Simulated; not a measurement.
# Ag (P6_3/mmc): equation of state

Aim: energy against volume of Ag in PBEsol, for its equilibrium volume and stiffness.

Program: an electronic-structure code. These are calculated values, not measurements. Logs are shortened: lines on timing, memory, paths and dates and some standing lists are left out, and cuts for length are marked.

### 1 The crystal as given

Symmetry: P6_3/mmc, No. 194, hexagonal system. The conventional cell has a = 2.930 Å, b = 2.930 Å, c = 4.790 Å, α = 90.00°, β = 90.00°, γ = 120.00°. Ag (site symmetry -6m2) is surrounded by 12 Ag at 2.93 Å.

This isn't the form of Ag at room conditions, which is fcc.

### 2 Single point, PBEsol, 16.74 Å³/atom (volume scaled by 0.94)

input.yaml reads:

```yaml
crystal:
  lattice:
    - [2.8701872985, 0.0, 0.0]
    - [-1.4350936493, 2.4856551142, 0.0]
    - [0.0, 0.0, 4.6922174607]
  atoms:
    - { symbol: Ag, position: [0.6666666667, 0.3333333333, 0.75] }
    - { symbol: Ag, position: [0.3333333333, 0.6666666667, 0.25] }
hamiltonian:
  xc: pbesol
  pseudopotentials: { kind: paw }
kpoints:
  mp_grid: { grid: [10, 10, 6] }
scf:
  occupations: { method: fermi_dirac, width: 0.05 }
output:
  forces: true
  stress: true
  eigenvalues: true
```

Potentials or basis: built-in PAW.

Launch:

```
$ dft run input.yaml --threads 2 --pin off --max-ram 5632MiB --backend cpu --events-out ev --progress --plain --runs-dir out
```

Log:

```text
Warning: RAYON_NUM_THREADS=2 ignored (pool sized by the plan → 2); use --threads N
Engine: dft, x86_64-unknown-linux-gnu
Pseudopotentials: kind: paw
Pseudopotential: Ag, paw, valence charge 19, recommended cutoff 420 eV (normal), Ag.paw
Functional definition: PBEsol
  exchange = pbesol_x
  correlation = pbesol_c
Crystal: 2 atoms, lattice volume = 33.476 Å³
Basis set: ecut = 420 eV, 663 PW (Γ), exchange–correlation on 40×40×64 points (8 copies of the dense FFT grid, shifted against one another)
Bands: 23, of which v1, the nominal top of the filled ones, is band 19 counted from 1 (18 counted from 0)
Symmetry: 24 space group operations
Space group: P63/mmc (ITA 194), of the structure as read, at distance tolerance 3.2e-5 Å
k-points: 56 of 600
Non-local potential: Ag, projectors of the file, l = 0: 3, l = 1: 2, l = 2: 2, l = 3: 1
PAW form: soft (Blöchl's): semilocal exchange-correlation on the pseudo side does not see the compensation charge
PAW frozen core: Ag, regenerated for the run's functional, and the local potential with it (the file was generated under x = pbe(κ = 0.804, μ = 0.2195149727645171), c = pbe(β = 0.06672455060314922))
PAW one-centre angular grid: Ag, 590 points (default); XC on 64 Gauss nodes
Initial density: superposition of atomic densities (neutral atoms: chi_scale 0, normalization atom), corrected by the library's trained network
Initial wavefunctions: pseudopotential atomic-orbital guess
Functional: x = pbesol(κ = 0.804, μ = 0.12345679012345678), c = pbesol(β = 0.046)
SCF iter   1: F=—  HF=-15044.480415 eV  |F-HF|=—  |Δ(HF+E_count)|=         —  Δρ=9.56e-3  dr2=2.77e-2  ethr=1.77e-3  ⟨swp⟩=4.7  Hψ=4812  notcnv=0
preconditioner: auto → none  [insulator: Δε(μ)=0.229 eV  Ē_g=11.363 eV  σ=0.050 eV  W_gap=0.73  n_scr=10 (ndim 8)  ℏωp=30.1 eV  f_vac=0.000  D(μ)=0.73/eV (n_scr^D=2)  ε∞_Penn≈8.0]
SCF iter   2: F=—  HF=-15044.472752 eV  |F-HF|=—  |Δ(HF+E_count)|=   7.66e-3  Δρ=1.75e-3  dr2=2.68e-4  ethr=7.28e-5  ⟨swp⟩=2.2  Hψ=2578  notcnv=0  defer=7
SCF iter   3: F=—  HF=-15044.472702 eV  |F-HF|=—  |Δ(HF+E_count)|=   4.93e-5  Δρ=7.46e-4  dr2=6.04e-5  ethr=7.06e-7  ⟨swp⟩=2.6  Hψ=2426  notcnv=0  defer=7
SCF iter   4: F=—  HF=-15044.472692 eV  |F-HF|=—  |Δ(HF+E_count)|=   1.01e-5  Δρ=2.97e-4  dr2=1.01e-5  ethr=1.59e-7  ⟨swp⟩=1.0  Hψ=1281  notcnv=0  defer=7
SCF iter   5: F=—  HF=-15044.472691 eV  |F-HF|=—  |Δ(HF+E_count)|=   8.33e-7  Δρ=5.87e-5  dr2=4.02e-7  ethr=2.66e-8  ⟨swp⟩=1.5  Hψ=1763  notcnv=0  defer=7
SCF iter   6: F=-15044.472691 eV  HF=-15044.472691 eV  |F-HF|=7.64e-10  |Δ(HF+E_count)|=   2.36e-8  Δρ=5.98e-6  dr2=4.20e-9  ethr=2.63e-10  ⟨swp⟩=4.4  Hψ=4286  notcnv=0
SCF 1 converged in 6 iterations: F = -15044.472691 eV  dr2 = 4.20e-9
SCF converged after 6 iterations
Free energy (F): -15044.472691 eV
Harris-Foulkes:  -15044.472691 eV  (|F-HF|=7.64e-10)
Internal energy: -15044.466674 eV  (E = F + TS)
E sigma→0 (E₀):  -15044.469683 eV
Entropy (-TS):   -0.006017 eV (-3.009 meV/atom)
Fermi energy:    17.576076 eV
--- Per-component energies (eV) ---
  E_band       = -458.770003
  E_kinetic    = 1054.996082
  E_local      = -4330.996594  (includes V_loc(G=0)·N_el)
  E_nonlocal   = 164.961606
  E_hartree    = 1971.781864
  E_xc         = -367.633329
  E_vxc        = -469.096368  (∫ρ·V_xc dr)
  E_paw        = -7668.983273  (= ΣΔE_a)
  E_vpaw       = -822.201803  (= ΣTr[D̂ρ^β])
  E_aug_tail   = 0.000603  (compensation charges beyond the density's cutoff)
  E_ewald      = -5869.239111
  E_core_change = 0.645478  (= ΣΔE_core)
  E_smearing   = -0.006017  (= −TS)
  E_closure    = -0.000000  (closes the sum)
  Σ components = -15044.472691   (vs F -15044.472691, Δ=0.00e0)
--- Forces (eV/Å), atoms counted from 1 ---
  atom   1  Ag    -0.00000000    -0.00000000     0.00000000
  atom   2  Ag     0.00000000     0.00000000     0.00000000
  max |Σ_I F_I| component: 2.31e-18 eV/Å
--- Stress (GPa, compression-positive) ---
        0.162302       0.000000       0.000000
        0.000000       0.162302       0.000000
        0.000000       0.000000      -0.492247
  P = ⅓ Tr σ = -0.0559 GPa (-0.559 kbar)
--- Band table (eV; the first three rows and the last of 56) ---
  k-point 0: bands = ["-74.2894", "-74.2705", "-37.8763", "-37.7221", "-37.7221", "-37.6992", "-37.6954", "-37.6954", "9.6109", "11.0907", "12.7688", "12.8732", "12.8732", "13.1237", "13.1237", "13.4937", "13.4937", "14.5514", "14.5514", "17.0650", "21.2653", "33.1440", "35.0256"]
  k-point 1: bands = ["-74.2881", "-74.2718", "-37.8645", "-37.7203", "-37.7203", "-37.7112", "-37.6972", "-37.6972", "9.8301", "11.1334", "12.7239", "12.8197", "12.8197", "13.0646", "13.0646", "13.6384", "13.6384", "14.5281", "14.5281", "15.9144", "22.7829", "32.8529", "34.6917"]
  k-point 2: bands = ["-74.2847", "-74.2752", "-37.8323", "-37.7438", "-37.7155", "-37.7155", "-37.7021", "-37.7021", "10.4229", "11.2046", "12.6694", "12.7730", "12.7730", "12.9330", "12.9330", "13.9327", "13.9327", "14.1790", "14.4298", "14.4298", "25.6376", "31.6631", "33.5845"]
  k-point 55: bands = ["-74.2659", "-74.2659", "-37.8428", "-37.8428", "-37.7981", "-37.7981", "-37.7346", "-37.7346", "11.8541", "11.8541", "12.3870", "12.3870", "12.9293", "12.9293", "13.5579", "13.5579", "14.6264", "14.6264", "20.7507", "20.7507", "23.8193", "23.8193", "24.1469"]
```

Run time: 0.7 s. Hardware: 2 threads of Intel Xeon Platinum 8488C (Sapphire Rapids), shared host; peak memory 0.37 GiB.

Results:

* Free energy: -15044.4727 eV
* Pressure: -0.1 GPa
* Band gap on the k mesh: none (metal or under the smearing width)

Caveat: the PAW data sets come from PBE, with cores solved anew for the run's functional, which leaves a small shift of forces and pressure.

### 3 Single point, PBEsol, 17.09 Å³/atom (volume scaled by 0.96)

input.yaml, as its differences from that of step 2:

```diff
@@ -2,5 +2,5 @@
   lattice:
-    - [2.8701872985, 0.0, 0.0]
-    - [-1.4350936493, 2.4856551142, 0.0]
-    - [0.0, 0.0, 4.6922174607]
+    - [2.8904005511, 0.0, 0.0]
+    - [-1.4452002756, 2.5031603044, 0.0]
+    - [0.0, 0.0, 4.7252623344]
   atoms:
```

Potentials or basis: built-in PAW.

Launch:

```
$ dft run input.yaml --threads 2 --pin off --max-ram 5632MiB --backend cpu --events-out ev --progress --plain --runs-dir out
```

Run time: 0.72 s. Hardware: 2 threads of Intel Xeon Platinum 8488C (Sapphire Rapids), shared host; peak memory 0.38 GiB.

Results (log left out):

| Quantity | Value |
| --- | --- |
| Free energy | -15044.4672 eV |
| Pressure | -2.4 GPa |
| Band gap on the k mesh | none (metal or under the smearing width) |

Caveat: the PAW data sets come from PBE, with cores solved anew for the run's functional, which leaves a small shift of forces and pressure.

### 4 Single point, PBEsol, 17.45 Å³/atom (volume scaled by 0.98)

input.yaml, as its differences from that of step 3:

```diff
@@ -2,5 +2,5 @@
   lattice:
-    - [2.8904005511, 0.0, 0.0]
-    - [-1.4452002756, 2.5031603044, 0.0]
-    - [0.0, 0.0, 4.7252623344]
+    - [2.910334978, 0.0, 0.0]
+    - [-1.455167489, 2.5204240244, 0.0]
+    - [0.0, 0.0, 4.7578513803]
   atoms:
```

Launch:

```
$ dft run input.yaml --threads 2 --pin off --max-ram 5632MiB --backend cpu --events-out ev --progress --plain --runs-dir out
```

Run time: 0.72 s. Hardware: 2 threads of Intel Xeon Platinum 8488C (Sapphire Rapids), shared host; peak memory 0.38 GiB.

The run converged. Its results:

```
Free energy            : -15044.4521 eV
Pressure               : -4.4 GPa
Band gap on the k mesh : none (metal or under the smearing width)
```

Caveat: the PAW data sets come from PBE, with cores solved anew for the run's functional, which leaves a small shift of forces and pressure.

### 5 Single point, PBEsol, 17.81 Å³/atom

input.yaml, as its differences from that of step 4:

```diff
@@ -2,5 +2,5 @@
   lattice:
-    - [2.910334978, 0.0, 0.0]
-    - [-1.455167489, 2.5204240244, 0.0]
-    - [0.0, 0.0, 4.7578513803]
+    - [2.93, 0.0, 0.0]
+    - [-1.465, 2.5374544331, 0.0]
+    - [0.0, 0.0, 4.79]
   atoms:
```

Launch:

```
$ dft run input.yaml --threads 2 --pin off --max-ram 5632MiB --backend cpu --events-out ev --progress --plain --runs-dir out
```

Run time: 0.76 s. Hardware: 2 threads of Intel Xeon Platinum 8488C (Sapphire Rapids), shared host; peak memory 0.35 GiB.

It converged, with:

```yaml
Free_energy: -15044.4287 eV
Pressure: -6.1 GPa
Band_gap_on_the_k_mesh: none (metal or under the smearing width)
```

Caveat: the PAW data sets come from PBE, with cores solved anew for the run's functional, which leaves a small shift of forces and pressure.

### 6 Single point, PBEsol, 18.16 Å³/atom (volume scaled by 1.02)

input.yaml, as its differences from that of step 5:

```diff
@@ -2,5 +2,5 @@
   lattice:
-    - [2.93, 0.0, 0.0]
-    - [-1.465, 2.5374544331, 0.0]
-    - [0.0, 0.0, 4.79]
+    - [2.949404539, 0.0, 0.0]
+    - [-1.4747022695, 2.5542592568, 0.0]
+    - [0.0, 0.0, 4.8217227788]
   atoms:
```

Potentials or basis: built-in PAW.

Launch:

```
$ dft run input.yaml --threads 2 --pin off --max-ram 5632MiB --backend cpu --events-out ev --progress --plain --runs-dir out
```

It took 0.77 s on 2 threads of Intel Xeon Platinum 8488C (Sapphire Rapids), shared host; peak memory 0.37 GiB.

Results (log left out):

| Quantity | Value |
| --- | --- |
| Free energy | -15044.3980 eV |
| Pressure | -7.6 GPa |
| Band gap on the k mesh | none (metal or under the smearing width) |

Caveat: the PAW data sets come from PBE, with cores solved anew for the run's functional, which leaves a small shift of forces and pressure.

### 7 Single point, PBEsol, 18.52 Å³/atom (volume scaled by 1.04)

input.yaml, as its differences from that of step 6:

```diff
@@ -2,5 +2,5 @@
   lattice:
-    - [2.949404539, 0.0, 0.0]
-    - [-1.4747022695, 2.5542592568, 0.0]
-    - [0.0, 0.0, 4.8217227788]
+    - [2.9685570532, 0.0, 0.0]
+    - [-1.4842785266, 2.5708458207, 0.0]
+    - [0.0, 0.0, 4.8530335443]
   atoms:
@@ -19 +19,5 @@
   eigenvalues: true
+  write_density: true
+  write_potential: true
+  elf: true
+  volumetric_format: npy
```

Potentials or basis: built-in PAW.

Launch:

```
$ dft run input.yaml --threads 2 --pin off --max-ram 5632MiB --backend cpu --events-out ev --progress --plain --runs-dir out
```

Log:

```text
Warning: RAYON_NUM_THREADS=2 ignored (pool sized by the plan → 2); use --threads N
[... 6 set-up lines as earlier in the session ...]
Crystal: 2 atoms, lattice volume = 37.037 Å³
Basis set: ecut = 420 eV, 701 PW (Γ), exchange–correlation on 40×40×72 points (8 copies of the dense FFT grid, shifted against one another)
Bands: 23, of which v1, the nominal top of the filled ones, is band 19 counted from 1 (18 counted from 0)
[... 1 set-up line as earlier in the session ...]
Space group: P63/mmc (ITA 194), of the structure as read, at distance tolerance 3.3e-5 Å
k-points: 56 of 600
[... 7 set-up lines as earlier in the session ...]
SCF iter   1: F=—  HF=-15044.369471 eV  |F-HF|=—  |Δ(HF+E_count)|=         —  Δρ=9.31e-3  dr2=3.04e-2  ethr=1.77e-3  ⟨swp⟩=4.9  Hψ=4832  notcnv=0
preconditioner: auto → none  [insulator: Δε(μ)=0.232 eV  Ē_g=10.560 eV  σ=0.050 eV  W_gap=0.65  n_scr=10 (ndim 8)  ℏωp=28.6 eV  f_vac=0.000  D(μ)=0.66/eV (n_scr^D=2)  ε∞_Penn≈8.3]
SCF iter   2: F=—  HF=-15044.361278 eV  |F-HF|=—  |Δ(HF+E_count)|=   8.19e-3  Δρ=1.69e-3  dr2=3.02e-4  ethr=7.99e-5  ⟨swp⟩=2.1  Hψ=2500  notcnv=0  defer=7
SCF iter   3: F=—  HF=-15044.361200 eV  |F-HF|=—  |Δ(HF+E_count)|=   7.88e-5  Δρ=6.97e-4  dr2=6.97e-5  ethr=7.95e-7  ⟨swp⟩=2.9  Hψ=2553  notcnv=0  defer=7
SCF iter   4: F=—  HF=-15044.361197 eV  |F-HF|=—  |Δ(HF+E_count)|=   3.13e-6  Δρ=2.93e-4  dr2=1.31e-5  ethr=1.83e-7  ⟨swp⟩=1.0  Hψ=1281  notcnv=0  defer=7
SCF iter   5: F=—  HF=-15044.361194 eV  |F-HF|=—  |Δ(HF+E_count)|=   2.23e-6  Δρ=6.15e-5  dr2=6.01e-7  ethr=3.46e-8  ⟨swp⟩=1.4  Hψ=1653  notcnv=0  defer=7
SCF iter   6: F=-15044.361194 eV  HF=-15044.361194 eV  |F-HF|=1.86e-9  |Δ(HF+E_count)|=   1.00e-7  Δρ=6.51e-6  dr2=6.50e-9  ethr=2.63e-10  ⟨swp⟩=7.4  Hψ=7025  notcnv=0
SCF 1 converged in 6 iterations: F = -15044.361194 eV  dr2 = 6.50e-9
SCF converged after 6 iterations
Free energy (F): -15044.361194 eV
Harris-Foulkes:  -15044.361194 eV  (|F-HF|=1.86e-9)
Internal energy: -15044.355883 eV  (E = F + TS)
E sigma→0 (E₀):  -15044.358539 eV
Entropy (-TS):   -0.005311 eV (-2.655 meV/atom)
Fermi energy:    15.335450 eV
--- Per-component energies (eV) ---
  E_band       = -532.599747
  E_kinetic    = 1052.347209
  E_local      = -4645.096508  (includes V_loc(G=0)·N_el)
  E_nonlocal   = 165.805956
  E_hartree    = 2092.130130
  E_xc         = -365.832827
  E_vxc        = -466.664252  (∫ρ·V_xc dr)
  E_paw        = -7669.607125  (= ΣΔE_a)
  E_vpaw       = -823.256727  (= ΣTr[D̂ρ^β])
  E_aug_tail   = 0.000595  (compensation charges beyond the density's cutoff)
  E_ewald      = -5674.748791
  E_core_change = 0.645478  (= ΣΔE_core)
  E_smearing   = -0.005311  (= −TS)
  E_closure    = -0.000000  (closes the sum)
  Σ components = -15044.361194   (vs F -15044.361194, Δ=0.00e0)
--- Forces (eV/Å), atoms counted from 1 ---
  atom   1  Ag     0.00000000     0.00000000     0.00000000
  atom   2  Ag    -0.00000000    -0.00000000     0.00000000
  max |Σ_I F_I| component: 0.00e0 eV/Å
--- Stress (GPa, compression-positive) ---
       -8.717877      -0.000000      -0.000000
       -0.000000      -8.717877      -0.000000
       -0.000000      -0.000000      -9.326903
  P = ⅓ Tr σ = -8.9209 GPa (-89.209 kbar)
--- Band table (eV; the first three rows and the last of 56) ---
  k-point 0: bands = ["-76.2589", "-76.2476", "-39.8177", "-39.7139", "-39.7139", "-39.6997", "-39.6957", "-39.6957", "8.1182", "9.4845", "10.9009", "10.9927", "10.9927", "11.1994", "11.1994", "11.5085", "11.5085", "12.3956", "12.3956", "15.1186", "18.5071", "30.6490", "32.4151"]
  k-point 1: bands = ["-76.2581", "-76.2483", "-39.8099", "-39.7127", "-39.7127", "-39.7076", "-39.6969", "-39.6969", "8.3201", "9.5213", "10.8649", "10.9470", "10.9470", "11.1504", "11.1504", "11.6300", "11.6300", "12.3750", "12.3750", "13.9502", "20.0290", "30.3915", "31.8177"]
  k-point 2: bands = ["-76.2561", "-76.2504", "-39.7884", "-39.7294", "-39.7093", "-39.7093", "-39.7003", "-39.7003", "8.8680", "9.5828", "10.8282", "10.9070", "10.9070", "11.0407", "11.0407", "11.8758", "11.8758", "12.2846", "12.2910", "12.2910", "22.7734", "28.8155", "30.8764"]
  k-point 55: bands = ["-76.2448", "-76.2448", "-39.7947", "-39.7947", "-39.7646", "-39.7646", "-39.7232", "-39.7232", "10.1446", "10.1446", "10.6103", "10.6103", "11.0657", "11.0657", "11.5742", "11.5742", "12.4578", "12.4578", "18.2973", "18.2973", "21.0510", "21.0510", "21.4053"]
```

rho_z.tsv:

```text
# z_ang	rho[e/angstrom^3]
# format = dft-planar-average/11
# lattice	2.968557053	0.000000000	0.000000000
# lattice	-1.484278527	2.570845821	0.000000000
# lattice	0.000000000	0.000000000	4.853033544
# sites	2
# site	47	1.484278527	0.856948607	3.639775158
# site	47	0.000000000	1.713897214	1.213258386
0.000000	1.664834e-1
0.134806	1.802942e-1
0.269613	2.270315e-1
0.404419	3.352534e-1
0.539226	5.567329e-1
0.674032	9.253306e-1
[... 28 lines left out ...]
4.583421	2.270315e-1
4.718227	1.802942e-1
```

v_z.tsv:

```text
# z_ang	v_es[eV]	v_tot[eV]
# format = dft-planar-average/11
# xc	pbesol
# density_cutoff_ev	1680
# datasets	Ag=:simpson_from_first_knot:soft:shift=-955930
# lattice	2.968557053	0.000000000	0.000000000
# lattice	-1.484278527	2.570845821	0.000000000
# lattice	0.000000000	0.000000000	4.853033544
# sites	2
# site	47	1.484278527	0.856948607	3.639775158
# site	47	0.000000000	1.713897214	1.213258386
0.000000	1.695056e1	8.012031e0
0.134806	1.665693e1	7.567182e0
0.269613	1.558719e1	6.042927e0
0.404419	1.372294e1	3.437100e0
0.539226	1.143228e1	2.058873e-1
0.674032	9.077233e0	-3.152416e0
[... 28 lines left out ...]
4.583421	1.558719e1	6.042927e0
4.718227	1.665693e1	7.567182e0
```

It took 1 s on 2 threads of Intel Xeon Platinum 8488C (Sapphire Rapids), shared host; peak memory 0.39 GiB.

What came out:

```
Free energy            : -15044.3612 eV
Pressure               : -8.9 GPa
Band gap on the k mesh : none (metal or under the smearing width)
```

Caveat: the PAW data sets come from PBE, with cores solved anew for the run's functional, which leaves a small shift of forces and pressure.

### 8 Single point, PBEsol, 18.87 Å³/atom (volume scaled by 1.06)

input.yaml, as its differences from that of step 7:

```diff
@@ -2,5 +2,5 @@
   lattice:
-    - [2.9685570532, 0.0, 0.0]
-    - [-1.4842785266, 2.5708458207, 0.0]
-    - [0.0, 0.0, 4.8530335443]
+    - [2.9874655697, 0.0, 0.0]
+    - [-1.4937327848, 2.5872210763, 0.0]
+    - [0.0, 0.0, 4.8839454194]
   atoms:
@@ -19,5 +19 @@
   eigenvalues: true
-  write_density: true
-  write_potential: true
-  elf: true
-  volumetric_format: npy
```

Launch:

```
$ dft run input.yaml --threads 2 --pin off --max-ram 5632MiB --backend cpu --events-out ev --progress --plain --runs-dir out
```

It took 0.81 s on 2 threads of Intel Xeon Platinum 8488C (Sapphire Rapids), shared host; peak memory 0.38 GiB.

Results (log left out):

```
Free energy            : -15044.3190 eV
Pressure               : -10.0 GPa
Band gap on the k mesh : none (metal or under the smearing width)
```

Caveat: the PAW data sets come from PBE, with cores solved anew for the run's functional, which leaves a small shift of forces and pressure.

### 9 Equation of state, PBEsol

Potentials or basis: built-in PAW.

This step only gathers the single runs of the series.

What came out:

```
Equilibrium volume                        : 16.73 Å³/atom (rough: see the caveat)
Bulk modulus at fixed shape and positions : 117 GPa (rough)
```

Energy against volume, from the lowest point:
```csv
volume (Å³/atom),energy (meV/atom)
16.738,0.00
17.094,2.75
17.450,10.31
17.806,22.02
18.162,37.33
18.518,55.75
18.875,76.85
```

Caveat: the minimum lies near or beyond the end of the volumes run; the cell was scaled at fixed shape and fractional positions, which overstates the stiffness of a crystal with free parameters, most of all of layers and chains.
